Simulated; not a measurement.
# ThCu2P2: starts and ends of a spin-polarised SCF

How much does the result for ThCu2P2 depend on the starting moments? The same cell is run from several starts. We look at ThCu2P2: its deposited structure (space group P-3m1), with 5 atoms per cell. Source: COD entry 8103563; the sample's temperature and pressure aren't taken into account.

Program: an electronic-structure code. Level of theory: DFT PBE+U, PAW, plane waves, scalar-relativistic; U − J = 4 eV on Cu d. These are calculated values, not measurements.

### 1 The structure to begin with

It takes space group P-3m1 (No. 164, trigonal). Conventional cell: a = 4.028 Å, b = 4.028 Å, c = 6.469 Å, α = 90.00°, β = 90.00°, γ = 120.00°. P (site symmetry 3m) is surrounded by 4 Cu at 2.41 Å and 3 Th at 2.89 Å. Cu (site symmetry 3m) has 4 P at 2.41 Å as nearest neighbours. Th (site symmetry -3m) is surrounded by 6 P at 2.89 Å and 6 Cu at 3.30 Å.

As a file:

```
CELL_PARAMETERS angstrom
4.02800 0.00000 0.00000
-2.01400 3.48835 0.00000
0.00000 0.00000 6.46900
ATOMIC_POSITIONS crystal
P 0.33333 0.66667 0.26450
P 0.66667 0.33333 0.73550
Cu 0.33333 0.66667 0.63700
Cu 0.66667 0.33333 0.36300
Th 0.00000 0.00000 0.00000
```

Labels such as Th5 number the atoms in the order of the input file.

First come: parallel moments, plain SCF; opposed moments +-, plain SCF; no spin polarisation; spin on, no moments given (the program may seed its own), plain SCF. Further starts follow from what these give.

“Plain SCF” means no search for lower states. Ends within 0.2 meV/atom and 0.1 μB count as one state.

Site moments are integrals over atomic spheres and don't add up to the total.

### 2 Parallel moments, plain SCF

Input file input.yaml:

```yaml
crystal:
  lattice:
    - [4.02799986, 0.0, 0.0]
    - [-2.01399993, 3.4883502, 0.0]
    - [0.0, 0.0, 6.469]
  atoms:
    - { symbol: P, position: [0.33333333, 0.66666667, 0.2645] }
    - { symbol: P, position: [0.66666667, 0.33333333, 0.7355] }
    - { symbol: Cu, position: [0.33333333, 0.66666667, 0.637], spin: 1.0 }
    - { symbol: Cu, position: [0.66666667, 0.33333333, 0.363], spin: 1.0 }
    - { symbol: Th, position: [0.0, 0.0, 0.0] }
magnetization:
  spin_polarized: true
hamiltonian:
  xc: pbe
  pseudopotentials: { kind: paw }
  hubbard: { sites: [{ species: Cu, l: d, u_eff: 4.0 }] }
basis:
  ecutwfc: 420
kpoints:
  mp_grid: { grid: [6, 6, 3] }
scf:
  occupations: { method: fermi_dirac, width: 0.05 }
  lower_state_search: "off"
output:
  forces: true
  stress: true
  write_density: true
  write_potential: true
  elf: true
  volumetric_format: npy
```

Command:

```sh
$ dft run input.yaml --threads 2 --pin off --max-ram 5120MiB --backend cpu --events-out ev --progress --plain --runs-dir out
```

The program printed:

```text
P: projections on atomic orbitals take those of the free atom [Ne] 3s2 3p3, of charge +0.00 (hamiltonian.pseudopotentials.projection_atoms); the dataset's partial waves leave at most 1.0e-7 of an orbital's norm unspanned inside its sphere
Cu: projections on atomic orbitals take those of the free atom [Ne] 3s2 3p6 3d10 4s1, of charge +0.00 (hamiltonian.pseudopotentials.projection_atoms); the dataset's partial waves leave at most 2.0e-6 of an orbital's norm unspanned inside its sphere
Th: projections on atomic orbitals take those of the free atom [Xe 4f14 5d10] 5f0 6s2 6p6 6d2 7s2, of charge +0.00 (hamiltonian.pseudopotentials.projection_atoms); the dataset's partial waves leave at most 9.8e-5 of an orbital's norm unspanned inside its sphere
Engine: dft, x86_64-unknown-linux-gnu
Pseudopotentials: kind: paw
Pseudopotential: P, paw, valence charge 5, recommended cutoff 420 eV (normal), P.paw
Pseudopotential: Cu, paw, valence charge 19, recommended cutoff 420 eV (normal), Cu.paw
Pseudopotential: Th, paw, valence charge 12, recommended cutoff 420 eV (normal), Th.paw
Functional definition: PBE
  parameter kappa = 0.804
  parameter beta = 0.06672455060314922
  exchange = pbe_x(kappa = kappa, mu = beta*pi^2/3)
  correlation = pbe_c(beta = beta)
Crystal: 5 atoms, lattice volume = 90.896 Å³
Basis set: ecut = 420 eV, 1785 PW (Γ), exchange–correlation on 54×54×90 points (8 copies of the dense FFT grid, shifted against one another)
Bands: 38, of which v1, the nominal top of the filled ones, is band 30 counted from 1 (29 counted from 0)
Symmetry: 12 space group operations
Space group: P-3m1 (ITA 164), of the structure as read, at distance tolerance 4.5e-5 Å
Magnetic group: BNS 164.85 (UNI 1315), of the structure as read, at distance tolerance 4.5e-5 Å
k-points: 17 of 108
Non-local potential: P, projectors of the file, l = 0: 2, l = 1: 2, l = 2: 2
Non-local potential: Cu, projectors of the file, l = 0: 3, l = 1: 2, l = 2: 3, l = 3: 1
Non-local potential: Th, projectors of the file, l = 0: 3, l = 1: 2, l = 2: 2, l = 3: 3
PAW form: soft (Blöchl's): semilocal exchange-correlation on the pseudo side does not see the compensation charge
PAW one-centre angular grid: P, 110 points (default); XC on 64 Gauss nodes
PAW one-centre angular grid: Cu, 590 points (default); XC on 64 Gauss nodes
PAW one-centre angular grid: Th, 590 points (default); XC on 64 Gauss nodes
Initial density: superposition of atomic densities (chi_scale 0.1, normalization cell, long waves kept (reshape's long-wave potential 0.03 eV rms))
Starting moments: Σ|m| = 2 μB on 2 of 5 sites
Initial wavefunctions: pseudopotential atomic-orbital guess
Functional: x = pbe(κ = 0.804, μ = 0.2195149727645171), c = pbe(β = 0.06672455060314922)
SCF iter   1: F=—  HF=-28016.743826 eV  |F-HF|=—  |Δ(HF+E_count)|=         —  Δρ=4.62e-1 (↑3.06e-1 ↓4.62e-1)  dr2=7.13e2  dr2_m=5.97e0  M=4.534 μB ∫|m|=4.812 μB  β_m=1.00  ethr=3.10e-3  ⟨swp⟩=6.9  Hψ=5323  notcnv=0
preconditioner: auto → Kerker (q_TF=auto, 2.546 Å⁻¹)  [metal: Δε(μ)=0.004 eV  Ē_g=6.725 eV  σ=0.050 eV  W_gap=0.02  n_scr=22 (ndim 8)  ℏωp=25.2 eV  f_vac=0.000  D(μ)=13.21/eV (n_scr^D=196)]
spin=Collinear: Kerker preconditioning applied to the charge; magnetization (m = ρ↑ − ρ↓) channel mixes plain (no charge-response kernel on spin).
SCF iter   2: F=—  HF=-28021.688706 eV  |F-HF|=—  |Δ(HF+E_count)|=    4.94e0  Δρ=3.24e-1 (↑6.12e-2 ↓3.24e-1)  dr2=5.97e1  dr2_m=1.99e1  M=0.000 μB ∫|m|=0.224 μB  β_m=0.30  ethr=3.10e-3  ⟨swp⟩=7.3  Hψ=4578  notcnv=0  defer=3
preconditioner: auto → Resta (q_TF=auto, 2.546 Å⁻¹)  ε∞=5.0  [insulator: Δε(μ)=1.124 eV  Ē_g=12.664 eV  σ=0.050 eV  W_gap=1.00  n_scr=22 (ndim 8)  ℏωp=25.2 eV  f_vac=0.000  D(μ)=0.00/eV (n_scr^D=0)  ε∞_Penn≈5.0]
spin=Collinear: Resta preconditioning applied to the charge; magnetization (m = ρ↑ − ρ↓) channel mixes plain (no charge-response kernel on spin).
SCF iter   3: F=—  HF=-27999.825950 eV  |F-HF|=—  |Δ(HF+E_count)|=    2.19e1  Δρ=1.74e-1 (↑4.90e-2 ↓1.74e-1)  dr2=1.47e1  dr2_m=9.00e0  M=0.000 μB ∫|m|=0.274 μB  β_m=0.30  ethr=3.10e-3  ⟨swp⟩=3.6  Hψ=3595  notcnv=0  defer=62
SCF iter   4: F=—  HF=-27997.976210 eV  |F-HF|=—  |Δ(HF+E_count)|=    1.85e0  Δρ=8.80e-2 (↑5.99e-2 ↓8.80e-2)  dr2=2.90e0  dr2_m=4.26e0  M=0.001 μB ∫|m|=0.303 μB  β_m=0.30  ethr=3.10e-3  ⟨swp⟩=3.4  Hψ=2975  notcnv=0  defer=72
SCF iter   5: F=—  HF=-27998.736497 eV  |F-HF|=—  |Δ(HF+E_count)|=   7.60e-1  Δρ=8.61e-2 (↑2.26e-2 ↓8.61e-2)  dr2=2.85e0  dr2_m=2.32e0  M=0.000 μB ∫|m|=0.180 μB  β_m=0.30  ethr=3.10e-3  ⟨swp⟩=4.9  Hψ=3219  notcnv=0  defer=57
SCF iter   6: F=—  HF=-27998.182371 eV  |F-HF|=—  |Δ(HF+E_count)|=   5.54e-1  Δρ=4.03e-2 (↑3.39e-2 ↓4.03e-2)  dr2=1.20e-1  dr2_m=1.13e0  M=0.001 μB ∫|m|=0.174 μB  β_m=0.30  ethr=3.10e-3  ⟨swp⟩=3.2  Hψ=2923  notcnv=0  defer=56
Mixer restart at iter 6: flushing history
spin-set hold released at iteration 6 (site moments contracting): the magnetisation degrees of freedom join the quasi-Newton model from the next iteration; the mixer history was flushed
SCF iter   7: F=—  HF=-27998.250406 eV  |F-HF|=—  |Δ(HF+E_count)|=   6.80e-2  Δρ=2.88e-2 (↑2.49e-2 ↓2.88e-2)  dr2=5.15e-2  dr2_m=5.96e-1  M=0.000 μB ∫|m|=0.133 μB  β_m=0.65  ethr=2.01e-4  ⟨swp⟩=2.5  Hψ=1724  notcnv=0  defer=55
SCF iter   8: F=—  HF=-27998.328356 eV  |F-HF|=—  |Δ(HF+E_count)|=   7.79e-2  Δρ=1.12e-3 (↑6.80e-4 ↓1.12e-3)  dr2=1.32e-3  dr2_m=4.96e-4  M=-0.000 μB ∫|m|=0.017 μB  β_m=0.74  ethr=8.58e-5  ⟨swp⟩=3.5  Hψ=2515  notcnv=0  defer=55
SCF iter   9: F=—  HF=-27998.330731 eV  |F-HF|=—  |Δ(HF+E_count)|=   2.38e-3  Δρ=2.22e-3 (↑2.22e-3 ↓1.96e-3)  dr2=1.08e-2  dr2_m=1.84e-5  M=-0.000 μB ∫|m|=0.007 μB  β_m=0.74  ethr=2.20e-6  ⟨swp⟩=2.2  Hψ=2476  notcnv=0  defer=55
SCF iter  10: F=—  HF=-27998.328910 eV  |F-HF|=—  |Δ(HF+E_count)|=   1.82e-3  Δρ=3.00e-4 (↑2.00e-4 ↓3.00e-4)  dr2=2.02e-4  dr2_m=4.96e-6  M=-0.000 μB ∫|m|=0.004 μB  β_m=0.78  ethr=2.20e-6  ⟨swp⟩=2.0  Hψ=2407  notcnv=0  defer=55
SCF iter  11: F=—  HF=-27998.328912 eV  |F-HF|=—  |Δ(HF+E_count)|=   2.30e-6  Δρ=9.01e-5 (↑8.46e-5 ↓9.01e-5)  dr2=3.94e-5  dr2_m=1.83e-7  M=-0.000 μB ∫|m|=0.001 μB  β_m=0.89  ethr=3.36e-7  ⟨swp⟩=2.2  Hψ=1954  notcnv=0  defer=55
SCF iter  12: F=—  HF=-27998.328930 eV  |F-HF|=—  |Δ(HF+E_count)|=   1.77e-5  Δρ=6.94e-5 (↑6.32e-5 ↓6.94e-5)  dr2=1.56e-5  dr2_m=3.60e-8  M=-0.000 μB ∫|m|=0.000 μB  β_m=0.94  ethr=6.56e-8  ⟨swp⟩=2.0  Hψ=1788  notcnv=0  defer=55
SCF iter  13: F=—  HF=-27998.328933 eV  |F-HF|=—  |Δ(HF+E_count)|=   3.70e-6  Δρ=1.79e-5 (↑1.66e-5 ↓1.79e-5)  dr2=7.80e-7  dr2_m=5.89e-10  M=-0.000 μB ∫|m|=0.000 μB  β_m=0.88  ethr=2.61e-8  ⟨swp⟩=2.0  Hψ=1821  notcnv=0  defer=55
SCF iter  14: F=—  HF=-27998.328934 eV  |F-HF|=—  |Δ(HF+E_count)|=   5.30e-7  Δρ=9.85e-6 (↑5.93e-6 ↓9.85e-6)  dr2=1.75e-7  dr2_m=3.97e-9  M=0.000 μB ∫|m|=0.000 μB  β_m=0.94  ethr=1.30e-9  ⟨swp⟩=2.0  Hψ=1828  notcnv=0  defer=55
iter 15 did not close the SCF: its close was put off for a magnetic moment that had not settled (scf_convergence_deferred on its scf_iter line)
SCF iter  15: F=-27998.328934 eV  HF=-27998.328934 eV  |F-HF|=5.53e-10  |Δ(HF+E_count)|=   3.99e-8  Δρ=8.53e-7 (↑8.53e-7 ↓7.49e-7)  dr2=1.75e-9  dr2_m=1.25e-10  M=0.000 μB ∫|m|=0.000 μB  β_m=0.97  ethr=1.67e-10  ⟨swp⟩=16.7  Hψ=9389  notcnv=0
SCF iter  16: F=-27998.328934 eV  HF=-27998.328934 eV  |F-HF|=9.46e-11  |Δ(HF+E_count)|=   1.15e-9  Δρ=2.13e-7 (↑2.13e-7 ↓1.52e-7)  dr2=5.62e-11  dr2_m=1.25e-11  M=0.000 μB ∫|m|=0.000 μB  ethr=2.92e-12  ⟨swp⟩=5.1  Hψ=6806  notcnv=0
WARN: the starting moments were not kept: the SCF closed with an absolute magnetisation of 8.5e-6 μB, where they sum to 2 μB in size (2 sites). That is at most 0.1 of that sum. Measured as dr2_m measures the in/out step, that magnetisation stands 5.0e-12 eV from none, at or under the dr2_threshold of 1.0e-7 eV: it is no larger than a step whose dr2_m would equal this threshold. The system may hold no moment; this SCF shows only that its start led to no more than that. To try another start: raise the starting moments (crystal.atoms[].spin, magnetization.per_species, magnetization.initial_magnetization, or on a non-collinear deck that types none of these the spinor_matrix: blocks that start its atoms; where the total moment is fixed, keep their sum and leave initial_magnetization as it is; typed ones take the place of any that the run laid by itself, positive ones on a crystal's lanthanoids without a Hubbard term where scf.initial_density.shell_occupations: [] is typed) or, if the notice of its spin-set hold's release reads "site moments contracting" or "site moments show no strong build", lengthen the hold (scf.mixing.spin_hold: { on: { confirm: 4 } }). Each may lead to a state that holds a moment. A second SCF, from the converged charge density, with the starting moments and any scf.initial_density.shell_occupations laid on it anew, would have followed, and was not run: the deck does not ask for one (magnetization.retry_lost_moments is false, the default). To let it run, set magnetization.retry_lost_moments: true and run the deck again, where that key's refused combinations let it; where memory then withholds it, that run's warning says so.
SCF 1 converged in 16 iterations: F = -27998.328934 eV  dr2 = 5.62e-11
SCF converged after 16 iterations
Magnetization: 0.0000 μB (30.0000 up, 30.0000 down)
Absolute magnetization: 0.0000 μB (∫|ρ↑−ρ↓|, with the PAW one-centre terms)
Spin contamination: 0.0000 ħ² per cell (⟨S²⟩ above its minimum at these occupations)
Per-site moments (μB) at R_I (Å): [(-1.2650310832667834e-6, 0.9940022812500001), (-1.2650310833637023e-6, 0.9940022812500001), (-2.8736780275346586e-7, 0.9940022812500001), (-2.8736780329625674e-7, 0.9940022812500001), (6.305581136210312e-7, 1.1909722090042234)]
Free energy (F): -27998.328934 eV
Harris-Foulkes:  -27998.328934 eV  (|F-HF|=9.46e-11)
Internal energy: -27998.328765 eV  (E = F + TS)
E sigma→0 (E₀):  -27998.328849 eV
Entropy (-TS):   -0.000169 eV (-0.034 meV/atom)
Fermi energy:    12.958340 eV
--- Per-component energies (eV) ---
  E_band       = -852.108734
  E_kinetic    = 970.753241
  E_local      = -11774.364535  (includes V_loc(G=0)·N_el)
  E_nonlocal   = 1019.303282
  E_hartree    = 5243.586771
  E_xc         = -692.029233
  E_vxc        = -531.596338  (∫ρ·V_xc dr)
  E_hubbard    = 0.847046  (on-site DFT+U / exact-exchange correction)
  E_vhub       = -37.436580  (the Hubbard potential's part of the band-sum identity)
  E_paw        = -16524.447634  (= ΣΔE_a)
  E_vpaw       = -985.941443  (= ΣTr[D̂ρ^β])
  E_aug_tail   = 0.000526  (compensation charges beyond the density's cutoff)
  E_ewald      = -6241.978229
  E_smearing   = -0.000169  (= −TS)
  E_closure    = 0.000000  (closes the sum)
  Σ components = -27998.328934   (vs F -27998.328934, Δ=0.00e0)
--- Forces (eV/Å), atoms counted from 1 ---
  atom   1  P      0.00000000    -0.00000000    -0.07757136
  atom   2  P      0.00000000     0.00000000     0.07757136
  atom   3  Cu    -0.00000000    -0.00000000    -0.09321547
  atom   4  Cu     0.00000000     0.00000000     0.09321547
  atom   5  Th     0.00000000     0.00000000     0.00000000
  max |Σ_I F_I| component: 1.85e-17 eV/Å
--- Stress (GPa, compression-positive) ---
        1.793429       0.000000       0.000000
        0.000000       1.793429       0.000000
        0.000000       0.000000       2.003161
  P = ⅓ Tr σ = 1.8633 GPa (18.633 kbar)
--- Band table (eV; the first three rows and the last of 34) ---
  k-point 0 ↑: bands = ["-99.0702", "-99.0694", "-56.4996", "-56.4944", "-56.4478", "-56.4478", "-56.4435", "-56.4435", "-26.4631", "-4.9198", "-4.1940", "-4.1940", "1.1035", "3.1330", "7.3291", "7.7535", "7.7535", "7.8362", "7.8362", "8.3519", "8.4245", "8.4245", "8.9151", "9.0142", "9.0142", "11.2176", "11.2176", "12.1629", "12.7097", "12.7097", "14.0883", "14.4914", "14.5642", "14.5642", "15.1587", "15.1587", "15.4862", "15.6317"]
  k-point 1 ↑: bands = ["-99.0702", "-99.0693", "-56.4996", "-56.4944", "-56.4478", "-56.4478", "-56.4435", "-56.4435", "-26.4629", "-4.9354", "-4.1938", "-4.1938", "1.5272", "2.5560", "7.2475", "7.6320", "7.6320", "7.9603", "7.9603", "8.4947", "8.4947", "8.8397", "8.9500", "8.9500", "9.0046", "11.3780", "11.3780", "11.5106", "12.3164", "12.3164", "13.9330", "14.4553", "14.5775", "14.5775", "15.1631", "15.1631", "15.5977", "15.9539"]
  k-point 2 ↑: bands = ["-99.0702", "-99.0695", "-56.4993", "-56.4948", "-56.4480", "-56.4476", "-56.4436", "-56.4433", "-26.4540", "-4.8507", "-4.4615", "-4.2445", "1.4658", "2.9850", "7.4837", "7.7742", "7.7940", "7.9443", "7.9991", "8.1918", "8.4381", "8.6081", "8.7814", "8.9929", "9.1568", "10.4320", "11.2017", "11.4623", "12.2528", "12.3117", "13.9273", "14.1960", "14.7249", "14.7820", "14.9618", "15.2458", "15.4910", "15.8784"]
  k-point 16 ↓: bands = ["-99.0700", "-99.0700", "-56.4972", "-56.4972", "-56.4486", "-56.4455", "-56.4455", "-56.4429", "-26.4215", "-4.8503", "-4.8503", "-4.5910", "2.6656", "2.6656", "7.6194", "7.6194", "7.8335", "8.2804", "8.3436", "8.3436", "8.4382", "8.7939", "8.9749", "8.9749", "9.3163", "9.3163", "9.4161", "11.0167", "11.0167", "11.2628", "14.2235", "14.2235", "14.3266", "15.1515", "15.2275", "15.2275", "15.6646", "16.5935"]
Occupation matrices written to <dir>
```

Wall time 5.1 s (2 threads of Intel Xeon 6975P-C (Granite Rapids), shared host); peak memory 0.58 GiB.

End: non-magnetic, a gap of 0.55 eV on the k-mesh.

Density in a lattice plane of the grid's cell (edges 4.03 and 6.47 Å, at 0.333 of the third edge), which holds P and Cu.

Ten even steps from ' ' (0.08 e/Å³) to '@' (51.55 e/Å³):
```
                            
                            
                            
                            
                            
                            
                            
                            
                            
                            
                  ..        
                ::**++..    
                --@@%%..    
                ..::::      
                            
                            
                            
                            
                            
                            
```
Columns run along the first of these edges and rows up along the second, over one cell in 14 and 20 even steps from the bottom left corner. Atoms in the plane (fractional): P at (0.67, 0.74), Cu at (0.67, 0.36).

ELF in the same plane.

Ten even steps from '0' (0.00) to '9' (0.85):
```
23443224677632
22222247999863
31112479999986
52123699623798
63224798100498
53223698200498
42222589756897
22112367898875
21111234444443
11111121121111
22222211233211
23443212588321
45665312699422
57776422355212
67777522222223
55665432222224
33333322222222
22332111122111
23443111121111
24553211344211
```
Columns run along the first of these edges and rows up along the second, over one cell in 14 and 20 even steps from the bottom left corner. Atoms in the plane (fractional): P at (0.67, 0.74), Cu at (0.67, 0.36).

Both are smooth fields of the valence electrons: close to the nuclei they are not physical.

The highest ELF values outside the cores: 0.83 in the shell around P, 0.8 Å from P; 0.82 beside P, off the lines to its neighbours, 1.0 Å from P.

### 3 Opposed moments +-, plain SCF

Edit input.yaml of step 2 so:

```diff
@@ -9,3 +9,3 @@
     - { symbol: Cu, position: [0.33333333, 0.66666667, 0.637], spin: 1.0 }
-    - { symbol: Cu, position: [0.66666667, 0.33333333, 0.363], spin: 1.0 }
+    - { symbol: Cu, position: [0.66666667, 0.33333333, 0.363], spin: -1.0 }
     - { symbol: Th, position: [0.0, 0.0, 0.0] }
```

Command:

```sh
$ dft run input.yaml --threads 2 --pin off --max-ram 5120MiB --backend cpu --events-out ev --progress --plain --runs-dir out
```

The program printed, shortened:

```text
[... 16 lines as in an earlier run ...]
Symmetry: 6 space group operations
Space group: P3m1 (ITA 156), of the structure as read, at distance tolerance 4.5e-5 Å
Magnetic group: BNS 164.87 (UNI 1317), of the structure as read, at distance tolerance 4.5e-5 Å
k-points: 17 of 108 (time reversal used)
[... 8 lines as in an earlier run ...]
Starting moments: Σ|m| = 2 μB on 2 of 5 sites
Starting magnetic order: antiferromagnet; an inversion exchanges its spin sublattices: spin-degenerate at every k-point
[... 2 lines as in an earlier run ...]
SCF iter   1: F=—  HF=-28016.785877 eV  |F-HF|=—  |Δ(HF+E_count)|=         —  Δρ=3.98e-1 (↑3.98e-1 ↓3.98e-1)  dr2=7.35e2  dr2_m=6.48e0  M=0.000 μB ∫|m|=4.793 μB  β_m=1.00  ethr=3.10e-3  ⟨swp⟩=6.8  Hψ=5362  notcnv=0
[...]
[... 1 line as in an earlier run ...]
[...]
[... 1 line as in an earlier run ...]
[...]
WARN: the starting moments were not kept: the SCF closed with an absolute magnetisation of 9.4e-6 μB, where they sum to 2 μB in size (2 sites). That is at most 0.1 of that sum. Measured as dr2_m measures the in/out step, that magnetisation stands 7.3e-12 eV from none, at or under the [...]
SCF converged after 17 iterations
Magnetization: -0.0000 μB (30.0000 up, 30.0000 down)
Absolute magnetization: 0.0000 μB (∫|ρ↑−ρ↓|, with the PAW one-centre terms)
Spin contamination: 0.0000 ħ² per cell (⟨S²⟩ above its minimum at these occupations)
Per-site moments (μB) at R_I (Å): [(9.805165430944107e-7, 0.9940022812500001), (-9.76951325496532e-7, 0.9940022812500001), (-2.451177462119504e-7, 0.9940022812500001), (2.416311755314443e-7, 0.9940022812500001), (-1.4773634466458368e-9, 1.1909722090042234)]
Free energy (F): -27998.328934 eV
[...]
E sigma→0 (E₀):  -27998.328849 eV
Entropy (-TS):   -0.000169 eV (-0.034 meV/atom)
Fermi energy:    12.958341 eV
[... 34 lines left out: energy terms, forces, stress, bands ...]
Occupation matrices written to <dir>
```

Wall time 7.8 s (2 threads of Intel Xeon 6975P-C (Granite Rapids), shared host); peak memory 0.53 GiB.

This is the state of step 2 again (non-magnetic), after 17 iterations.

### 4 No spin polarisation

Edit input.yaml of step 3 so:

```diff
@@ -8,7 +8,5 @@
     - { symbol: P, position: [0.66666667, 0.33333333, 0.7355] }
-    - { symbol: Cu, position: [0.33333333, 0.66666667, 0.637], spin: 1.0 }
-    - { symbol: Cu, position: [0.66666667, 0.33333333, 0.363], spin: -1.0 }
+    - { symbol: Cu, position: [0.33333333, 0.66666667, 0.637] }
+    - { symbol: Cu, position: [0.66666667, 0.33333333, 0.363] }
     - { symbol: Th, position: [0.0, 0.0, 0.0] }
-magnetization:
-  spin_polarized: true
 hamiltonian:
```

Command:

```sh
$ dft run input.yaml --threads 2 --pin off --max-ram 5120MiB --backend cpu --events-out ev --progress --plain --runs-dir out
```

The program printed, shortened:

```text
[... 15 lines as in an earlier run ...]
Bands: 36, of which v1, the nominal top of the filled ones, is band 30 counted from 1 (29 counted from 0)
[... 10 lines as in an earlier run ...]
[...]
[... 2 lines as in an earlier run ...]
SCF iter   1: F=—  HF=-28006.537441 eV  |F-HF|=—  |Δ(HF+E_count)|=         —  Δρ=3.57e-1  dr2=1.46e2  ethr=3.10e-3  ⟨swp⟩=6.3  Hψ=2446  notcnv=0
[...]
SCF iter  12: F=-27998.328934 eV  HF=-27998.328934 eV  |F-HF|=8.29e-9  |Δ(HF+E_count)|=   2.11e-8  Δρ=3.41e-6  dr2=6.30e-9  ethr=2.95e-11  ⟨swp⟩=6.1  Hψ=3875  notcnv=0
[...]
SCF converged after 12 iterations
Free energy (F): -27998.328934 eV
[...]
E sigma→0 (E₀):  -27998.328849 eV
Entropy (-TS):   -0.000169 eV (-0.034 meV/atom)
Fermi energy:    12.958325 eV
[... 34 lines left out: energy terms, forces, stress, bands ...]
Occupation matrices written to <dir>
```

It took 2.8 s on 2 threads of Intel Xeon 6975P-C (Granite Rapids), shared host; peak memory 0.52 GiB.

The run ends in the same state as step 2 (non-magnetic); it took 12 iterations.

(Part 1 of 2 ends here.)
